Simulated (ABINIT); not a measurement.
# GeS2 (P4_2/nmc) in ABINIT: band structure with TB-mBJ

Aim: the band structure of GeS2 with TB-mBJ.

Program: ABINIT 10.8.3 (patched build). These are calculated values, not measurements. Logs are shortened: lines on timing, memory, paths and dates and some standing lists are left out, and cuts for length are marked. The log counts tension as positive stress, the text compression.

## 1. The structure

It takes space group P4_2/nmc (No. 137, tetragonal). Conventional cell: a = 3.487 Å, b = 3.487 Å, c = 11.380 Å, α = 90.00°, β = 90.00°, γ = 90.00°. Ge (site symmetry -4m2) has 4 S at 2.24 Å as nearest neighbours. Around S (site symmetry 2mm) lie 2 Ge at 2.24 Å.

Measurements of this composition are mostly on another form, of space group No. 14.

## 2. Band structure, TB-mBJ

Contents of run.abi:

```
# Datasets: ground state, then fixed potential
ndtset 2

# Pseudopotentials
pp_dirpath "./"
pseudos "Ge.LDA_PW-JTH.xml, S.LDA_PW-JTH.xml"

# Structure
acell 3*1.0 Angstrom
rprim
     3.4873495500     0.0000000000     0.0000000000
     0.0000000000     3.4873495500     0.0000000000
     0.0000000000     0.0000000000    11.3804262100
ntypat 2
znucl 32 16
natom 6
typat 1 1 2 2 2 2
xred
     0.5000000000     0.5000000000     0.0000000000
     0.0000000000     0.0000000000     0.5000000000
     0.5000000000     0.0000000000     0.1234563400
     0.5000000000     0.0000000000     0.6234563400
     0.0000000000     0.5000000000     0.3765436600
     0.0000000000     0.5000000000     0.8765436600

# Plane-wave basis
ecut 26.0
pawecutdg 48.0

# Exchange and correlation
ixc -208012
usekden 1
pawxcdev 0

# Bands and occupations
occopt 3
tsmear 0.00183747

# SCF cycle
nstep 100
diemix 0.3
optforces 0
optstress 0

# Output
iomode 3
prtwf 0
prteig 0
prtebands 0
prtden1 1
prtkden1 1

# Dataset 1
kptopt1 1
ngkpt1 5 5 2
nshiftk1 1
shiftk1 0.0 0.0 0.0
nband1 32
tolvrs1 1.0e-7

# Dataset 2: bands along G-X-M-G-Z-R-A-Z
iscf2 -2
getden2 1
getkden2 1
nband2 38
nbdbuf2 4
tolwfr2 1.0e-11
kptopt2 -7
ndivsm2 8
prteig2 1
prtvol2 -3
kptbounds2
     0.0000000000     0.0000000000     0.0000000000
     0.0000000000     0.5000000000     0.0000000000
     0.5000000000     0.5000000000     0.0000000000
     0.0000000000     0.0000000000     0.0000000000
     0.0000000000     0.0000000000     0.5000000000
     0.0000000000     0.5000000000     0.5000000000
     0.5000000000     0.5000000000     0.5000000000
     0.0000000000     0.0000000000     0.5000000000
```

Potentials or basis: JTH PAW LDA v2.0.

Started as:

```bash
$ mpirun --bind-to none -np 4 abinit run.abi > log 2>&1
```

run.abo:

```text
.Version 10.8.3 of ABINIT
 DATASET    1 : space group P4_2/n m c (#137); Bravais tP (primitive tetrag.)
================================================================================
 Values of the parameters that define the memory need for DATASET  1.
     intxc =       0    ionmov =       0      iscf =       7    lmnmax =      18
     lnmax =       6     mgfft =     100  mpssoang =       3    mqgrid =    6708
     natom =       6  nloc_mem =       2    nspden =       1   nspinor =       1
    nsppol =       1      nsym =      16    n1xccc =       1    ntypat =       2
    occopt =       3   xclevel =       2
       mpw =        5940          nfft =      102400          nkpt =          12
Pmy_natom=         2
 PAW method is used; the additional fine FFT grid is defined by:
   mgfftf=       144    nfftf =    291600
================================================================================
================================================================================

 DATASET    2 : space group P4_2/n m c (#137); Bravais tP (primitive tetrag.)
================================================================================
 Values of the parameters that define the memory need for DATASET  2.
     intxc =       0    ionmov =       0      iscf =      -2    lmnmax =      18
     lnmax =       6     mgfft =     100  mpssoang =       3    mqgrid =    6708
     natom =       6  nloc_mem =       2    nspden =       1   nspinor =       1
    nsppol =       1      nsym =      16    n1xccc =       1    ntypat =       2
    occopt =       3   xclevel =       2
       mpw =        5956          nfft =      102400          nkpt =         187
Pmy_natom=         2
 PAW method is used; the additional fine FFT grid is defined by:
   mgfftf=       144    nfftf =    291600
================================================================================
================================================================================

--------------------------------------------------------------------------------
------------- Echo of variables that govern the present computation ------------
--------------------------------------------------------------------------------
 -outvars: echo values of preprocessed input variables --------
            acell      1.8897261259E+00  1.8897261259E+00  1.8897261259E+00 Bohr
              amu      7.26100000E+01  3.20660000E+01
           diemix      3.00000000E-01
             ecut      2.60000000E+01 Hartree
           getden1          0
           getden2          1
          getkden1          0
          getkden2          1
             iscf1          7
[... 2829 lines left out ...]
              =  1.000000000000  1.000000000000  1.000000000000 angstroms
 Eigenvalues (hartree) for nkpt= 187  k points:
 kpt#   1, nband= 38, wtk=  1.00000, kpt=  0.0000  0.0000  0.0000 (reduced coord)
  -0.77506   -0.77506   -0.77484   -0.77484   -0.77484   -0.77484   -0.77232   -0.77232
  -0.77116   -0.77116   -0.37868   -0.37425   -0.30889   -0.29915   -0.05718   -0.02581
   0.04778    0.04778    0.05164    0.05164    0.06937    0.12083    0.14309    0.14309
   0.15313    0.15313    0.24049    0.26330    0.26727    0.27151    0.39281    0.39281
   0.40921    0.41600    0.41600    0.43724    0.44424    0.47326
 kpt#   2, nband= 38, wtk=  1.00000, kpt=  0.0000  0.0192  0.0000 (reduced coord)
  -0.77506   -0.77506   -0.77484   -0.77484   -0.77484   -0.77484   -0.77232   -0.77232
  -0.77117   -0.77116   -0.37857   -0.37415   -0.30884   -0.29912   -0.05721   -0.02606
   0.04730    0.04785    0.05063    0.05170    0.06968    0.12064    0.14280    0.14314
   0.15265    0.15317    0.24109    0.26385    0.26772    0.27210    0.39257    0.39279
   0.40931    0.41561    0.41588    0.43748    0.44462    0.47288
 kpt#   3, nband= 38, wtk=  1.00000, kpt=  0.0000  0.0385  0.0000 (reduced coord)
  -0.77506   -0.77506   -0.77484   -0.77484   -0.77483   -0.77483   -0.77232   -0.77232
  -0.77117   -0.77117   -0.37824   -0.37382   -0.30869   -0.29901   -0.05731   -0.02681
   0.04589    0.04785    0.04803    0.05187    0.07043    0.12007    0.14193    0.14329
   0.15123    0.15327    0.24274    0.26485    0.26966    0.27396    0.39187    0.39271
[... 1091 lines left out ...]
   0.15118    0.15118    0.25784    0.25785    0.26950    0.26951    0.39744    0.39744
   0.40726    0.40726    0.42143    0.42144    0.45752    0.45756
 kpt# 186, nband= 38, wtk=  1.00000, kpt=  0.0135  0.0135  0.5000 (reduced coord)
  -0.77506   -0.77506   -0.77484   -0.77484   -0.77484   -0.77483   -0.77232   -0.77232
  -0.77116   -0.77116   -0.37648   -0.37648   -0.30393   -0.30392   -0.04359   -0.04358
   0.04803    0.04803    0.05068    0.05068    0.09542    0.09543    0.14441    0.14441
   0.15148    0.15148    0.25655    0.25657    0.26775    0.26775    0.39817    0.39817
   0.40877    0.40877    0.41937    0.41938    0.45668    0.45673
 kpt# 187, nband= 38, wtk=  1.00000, kpt=  0.0000  0.0000  0.5000 (reduced coord)
  -0.77506   -0.77506   -0.77484   -0.77484   -0.77484   -0.77484   -0.77232   -0.77232
  -0.77116   -0.77116   -0.37659   -0.37659   -0.30397   -0.30397   -0.04348   -0.04348
   0.04826    0.04826    0.05110    0.05110    0.09541    0.09542    0.14461    0.14461
   0.15158    0.15158    0.25612    0.25613    0.26716    0.26717    0.39843    0.39843
   0.40938    0.40938    0.41855    0.41856    0.45641    0.45645

== END DATASET(S) ==============================================================
================================================================================

 -outvars: echo values of variables after computation  --------
            acell      1.8897261259E+00  1.8897261259E+00  1.8897261259E+00 Bohr
           etotal1    -1.8946059270E+02
            fcart1     9.9999999999E+99  9.9999999999E+99  9.9999999999E+99
                       9.9999999999E+99  9.9999999999E+99  9.9999999999E+99
                       9.9999999999E+99  9.9999999999E+99  9.9999999999E+99
                       9.9999999999E+99  9.9999999999E+99  9.9999999999E+99
                       9.9999999999E+99  9.9999999999E+99  9.9999999999E+99
                       9.9999999999E+99  9.9999999999E+99  9.9999999999E+99
            rprim      3.4873495500E+00  0.0000000000E+00  0.0000000000E+00
                       0.0000000000E+00  3.4873495500E+00  0.0000000000E+00
                       0.0000000000E+00  0.0000000000E+00  1.1380426210E+01
           strten1     9.9999999999E+99  9.9999999999E+99  9.9999999999E+99
                       9.9999999999E+99  9.9999999999E+99  9.9999999999E+99
           xangst      1.7436747750E+00  1.7436747750E+00  0.0000000000E+00
                       0.0000000000E+00  0.0000000000E+00  5.6902131050E+00
                       1.7436747750E+00  0.0000000000E+00  1.4049857675E+00
                       1.7436747750E+00  0.0000000000E+00  7.0951988725E+00
                       0.0000000000E+00  1.7436747750E+00  4.2852273375E+00
                       0.0000000000E+00  1.7436747750E+00  9.9754404425E+00
             xred      5.0000000000E-01  5.0000000000E-01  0.0000000000E+00
                       0.0000000000E+00  0.0000000000E+00  5.0000000000E-01
                       5.0000000000E-01  0.0000000000E+00  1.2345634000E-01
                       5.0000000000E-01  0.0000000000E+00  6.2345634000E-01
                       0.0000000000E+00  5.0000000000E-01  3.7654366000E-01
                       0.0000000000E+00  5.0000000000E-01  8.7654366000E-01
 Calculation completed.
```

It took 14 min on 4 MPI ranks of Arm Neoverse V2, shared host; peak memory 1.5 GiB.

Results:

| Property | Result |
| --- | --- |
| Band gap on the k mesh | 2.16 eV, indirect (least direct gap 2.38 eV) |
| Band gap along the path | 2.15 eV, indirect (least direct gap 2.38 eV) |
| Valence electrons inside the program's atomic spheres | Ge 12.30, 12.29; S 3.61, 3.60 |

Levels at the corners of the path, in eV from the valence-band top:
| point | band 24 | band 25 | band 26 | band 27 | band 28 | band 29 |
| --- | --- | --- | --- | --- | --- | --- |
| Γ | -0.50 | -0.22 | -0.22 | 2.15 | 2.77 | 2.88 |
| X | -1.60 | -0.02 | -0.01 | 2.60 | 2.60 | 5.21 |
| M | -2.74 | -1.66 | -1.66 | 2.89 | 2.89 | 3.65 |
| Γ | -0.50 | -0.22 | -0.22 | 2.15 | 2.77 | 2.88 |
| Z | -0.45 | -0.27 | -0.27 | 2.58 | 2.58 | 2.88 |
| R | -1.78 | -0.02 | -0.02 | 2.68 | 2.68 | 5.28 |
| A | -2.73 | -1.68 | -1.68 | 2.95 | 2.95 | 4.09 |
| Z | -0.45 | -0.27 | -0.27 | 2.58 | 2.58 | 2.88 |

Caveat: the constant c of TB-mBJ comes from the pseudo density here, which moves gaps by up to 0.3 eV between sets of potentials.
